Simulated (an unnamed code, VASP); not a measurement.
Given: the input of a run of the unnamed code on HgSe.

Contents of input.yaml:

```yaml
crystal:
  lattice:
    - [0.0, 3.039, 3.039]
    - [3.039, 0.0, 3.039]
    - [3.039, 3.039, 0.0]
  atoms:
    - { symbol: Hg, position: [0.0, 0.0, 0.0] }
    - { symbol: Se, position: [0.75, 0.75, 0.75] }
hamiltonian:
  xc: pbe
  pseudopotentials: { kind: paw }
kpoints:
  mp_grid: { grid: [8, 8, 8] }
scf:
  occupations: { method: fermi_dirac, width: 0.05 }
output:
  forces: true
  stress: true
relax:
  f_tol: 0.01
  max_steps: 40
  cell: { stress_tol: 0.05 }
```

Potentials or basis: unnamed-code PAW.

Launch:

```sh
$ dft run input.yaml --threads 2 --pin off --max-ram 5632MiB --backend cpu --events-out ev --progress --plain --runs-dir out
```

Question: Set up the same calculation for VASP 6.6.1. Potentials there: VASP PAW PBE potentials, release 54 (Hg, Se).

Answer: As run (the cutoff follows the program's own potentials):

File INCAR:

```
PREC = Accurate
ENCUT = 600
EDIFF = 1E-7
ISMEAR = -1
SIGMA = 0.05
LREAL = False
LASPH = True
NELM = 80
ALGO = Fast
ISIF = 3
LWAVE = False
LCHARG = False
GGA = PE
IBRION = 2
NSW = 40
EDIFFG = -0.02
```

File KPOINTS:

```
regular mesh
0
Gamma
  8 8 8
```

Contents of POSCAR:

```
HgSe
1.0
    0.0000000000      3.0390000000      3.0390000000
    3.0390000000      0.0000000000      3.0390000000
    3.0390000000      3.0390000000      0.0000000000
Hg Se
1 1
Direct
    0.0000000000      0.0000000000      0.0000000000
    0.7500000000      0.7500000000      0.7500000000
```

Potentials or basis: VASP PAW PBE potentials, release 54 (Hg, Se).

Run with:

```sh
$ cat potpaw_PBE.54/Hg/POTCAR potpaw_PBE.54/Se/POTCAR > POTCAR
$ mpirun -np 1 vasp_std > vasp.out
```

Both were run:

|  | VASP | unnamed code | unnamed code less VASP |
| --- | --- | --- | --- |
| relaxed volume (Å³/atom) | 30.80 | 30.67 | -0.126 |
| relaxed cell length with the largest relative difference (Å) | 4.433 | 4.427 | -0.0061 |
| energy change over the relaxation (meV/atom) | -39 | -35 | +4.3 |

The two sets of potentials don't hold the same shells in valence.

Caveats: the plane-wave basis is chosen anew once the cell has moved, so the energies of steps on either side of that aren't comparable (unnamed code). The runs have no spin-orbit coupling, so splittings on Hg are missing. Zero-point motion and thermal expansion aren't in these numbers. PBE usually gives volumes a little too large and moduli too small.

Time and hardware:

|  | unnamed code | VASP |
| --- | --- | --- |
| wall time | 18 s | not given |
| run on | 2 threads | 1 core |
| processor | Intel Xeon at 2.5 GHz (Skylake/Cascade Lake) | Intel Xeon 6975P-C (Granite Rapids) |
| launch command | `dft run input.yaml --threads 2 --pin off --max-ram 5632MiB --backend cpu --events-out ev --progress --plain --runs-dir out` | `mpirun -np 1 vasp_std > vasp.out` |

Each time is that of a single run on a shared host, so it is rough. The unnamed code's time covers its whole relaxation, of 5 steps. The unnamed code was a development build. These times show the scale of the cost.
